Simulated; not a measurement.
A (101) slab of InP3 (R-3m (No. 166)), 6 planes, outer planes InP3 (top) and InP3 (bottom), with 24 atoms (In6P18) in a surface cell of A = 29.114 Å², as cut from the bulk:

```
CELL_PARAMETERS angstrom
5.39961 0.00000 0.00000
0.28772 5.39194 0.00000
0.00000 0.00000 28.71331
ATOMIC_POSITIONS crystal
In 0.23651 0.23651 0.26120
P 0.75632 0.75632 0.26722
P 0.71860 0.16509 0.27395
P 0.16509 0.71860 0.27395
P 0.18022 0.73374 0.35096
P 0.73374 0.18022 0.35096
P 0.14250 0.14250 0.35769
In 0.66231 0.66231 0.36371
In 0.18593 0.18593 0.44875
P 0.70573 0.70573 0.45477
P 0.66801 0.11450 0.46150
P 0.11450 0.66801 0.46150
P 0.12963 0.68315 0.53850
P 0.68315 0.12963 0.53850
P 0.09191 0.09191 0.54523
In 0.61172 0.61172 0.55125
In 0.13534 0.13534 0.63629
P 0.65515 0.65515 0.64231
P 0.61743 0.06391 0.64904
P 0.06391 0.61743 0.64904
P 0.07904 0.63256 0.72605
P 0.63256 0.07904 0.72605
P 0.04132 0.04132 0.73278
In 0.56113 0.56113 0.73880
```

Computed with DFT PBEsol, scalar-relativistic, plane waves, PAW. Settings: cutoff 420 eV, Γ-centred mesh 7×7×1 on the computed 24-atom cell, Gaussian smearing of 0.10 eV; no spin polarisation.

Against the same 24 atoms in the bulk, the slab as cut lies 2.341 eV higher and the relaxed slab 1.834 eV higher.

Q: Work out the surface energy before and after relaxation.

A: The slab has two faces, so γ = (E_slab − N·E_bulk)/(2A), the mean of both. As cut: 2.341/(2 × 29.114) = 0.0402 eV/Å², and 1 eV/Å² = 16.02 J/m², so γ = 0.64 J/m². Relaxed: 1.834/(2 × 29.114) = 0.0315 eV/Å² = 0.50 J/m². Relaxation recovers 22 % of the cost of cutting.

Q: What is the ideal work of this cut, per area?

A: Griffith's ideal work is 2γ: 1.29 J/m² if the new faces stay rigid, 1.01 J/m² if they relax. Other cuts parallel to this plane can cost less. One thickness was run, 6 planes, so γ can still shift with it.

Wall time of the runs, where recorded: PBEsol cell relaxation (8 atoms), 23 s on 2 threads of Intel Xeon 6975P-C (Granite Rapids); PBEsol single point (2 runs, 8 to 24 atoms), 14 s to 2.7 min each on 2 threads of Intel Xeon Platinum 8259CL (Skylake/Cascade Lake); PBEsol relaxation (24 atoms), 9 min on 2 threads of Intel Xeon Platinum 8259CL (Skylake/Cascade Lake). Each time covers all that its run computed. The hosts were shared, so the times are rough. The program was a development build.
